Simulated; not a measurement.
# Structure optimisation: gold, fcc

These are results of DFT, PBE, plane waves (420 eV) with PAW, scalar-relativistic, not measurements.

k-point mesh 13×13×13, Fermi-Dirac smearing 0.1 eV, no spin polarisation. Cell and atoms relax.

Starting structure:

```yaml
crystal:
  lattice:
    - [0.0, 2.03912, 2.03912]
    - [2.03912, 0.0, 2.03912]
    - [2.03912, 2.03912, 0.0]
  atoms:
    - { symbol: Au, position: [0.0, 0.0, 0.0] }
hamiltonian:
  xc: pbe
  pseudopotentials:
    kind: paw
    paw:
      Au: "pseudopotentials/Au.paw"
basis:
  ecutwfc: 420
  fft_grid_basis: typed
kpoints:
  mp_grid: { grid: [13, 13, 13], shift: [0, 0, 0] }
magnetization:
  spin_polarized: false
scf:
  occupations: { method: fermi_dirac, width: 0.1 }
relax:
  max_steps: 60
  f_tol: 0.01
  cell: {}
```

Problem. What cell does the relaxation end in?

Solution. Fm-3m with a = 4.157 Å; 17.95 Å³ per atom against 16.96 at the start (5.9 %).

Problem. How much energy does the relaxation gain?

Solution. 27.3 meV per atom.

The PBE relaxation behind this needed 15 s of wall time on one thread (processor not recorded). The program was a development build.
